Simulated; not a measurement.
Simulated. Plane-wave DFT: an element X is put into a periodic supercell of the crystal below and the atoms relax. X is one of the candidates, and is told by the neutral defect's formation energy over the elements (uncorrected), its moments where the run had spin, and its relaxed neighbours, eight at most.

```
cell
1.0
     2.1490   -5.1847    0.0000
     2.1490    5.1847    0.0000
     0.0000    0.0000    8.2608
La Mg Pd
2 4 2
Direct
  0.4388 0.5612 0.7500
  0.5612 0.4388 0.2500
  0.1524 0.8476 0.9458
  0.8476 0.1524 0.0542
  0.8476 0.1524 0.4458
  0.1524 0.8476 0.5542
  0.7228 0.2772 0.7500
  0.2772 0.7228 0.2500
```

| quantity | value |
| --- | --- |
| host atoms in supercell | 32 |
| functional | PBEsol |
| wave cutoff | 420 eV |
| k mesh | 3, 3, 2 |
| k shift | 0, 0, 0.5 mesh steps |
| gaussian smearing | 0.05 eV |
| start displacement | 0.05 angstrom |
| electrons started on | no chosen atoms |
| candidate elements | Ca, Sr, Y, Gd, Yb, Lu |
| found formation energy | 0.359 eV |
| found moment change of cell | 0 muB |
| found largest move from host sites | 0.066 angstrom |
| found added atom moment | 0 muB |

```json
{"supercell vector": "A", "supercell times a (host cell vectors)": "-2", "supercell times b (host cell vectors)": "-2", "supercell times c (host cell vectors)": "0"}
{"supercell vector": "B", "supercell times a (host cell vectors)": "1", "supercell times b (host cell vectors)": "1", "supercell times c (host cell vectors)": "1"}
{"supercell vector": "C", "supercell times a (host cell vectors)": "-1", "supercell times b (host cell vectors)": "1", "supercell times c (host cell vectors)": "0"}
```

```
change element  change kind  change place a (host cell vectors)  change place b (host cell vectors)  change place c (host cell vectors)
             X        on Mg                             -1.8476                             -0.1524                              0.9458
```

```json
{"found neighbour element": "Pd", "found neighbour distance (angstrom)": "2.834"}
{"found neighbour element": "Pd", "found neighbour distance (angstrom)": "2.834"}
{"found neighbour element": "Pd", "found neighbour distance (angstrom)": "2.89"}
{"found neighbour element": "Mg", "found neighbour distance (angstrom)": "3.185"}
{"found neighbour element": "Mg", "found neighbour distance (angstrom)": "3.185"}
{"found neighbour element": "Mg", "found neighbour distance (angstrom)": "3.222"}
{"found neighbour element": "Mg", "found neighbour distance (angstrom)": "3.311"}
{"found neighbour element": "La", "found neighbour distance (angstrom)": "3.436"}
```

Question: Which element is X?

Answer: Yb.

Caveats: one random start near the defect, so other minima are possible; the supercell is small.

Wall times: PBEsol single point (32 atoms), 13 s; PBEsol cell relaxation (8 atoms), 37 s; PBEsol relaxation (32 atoms), 12 min. They ran on 8 threads of Arm Neoverse V1. Launch command: `dft run input.yaml --threads 8 --pin off --max-ram 14336MiB --backend cpu --events-out ev --progress --plain --runs-dir out`. Each time covers all that its run computed. The machines were shared with other jobs. The program was a development build.
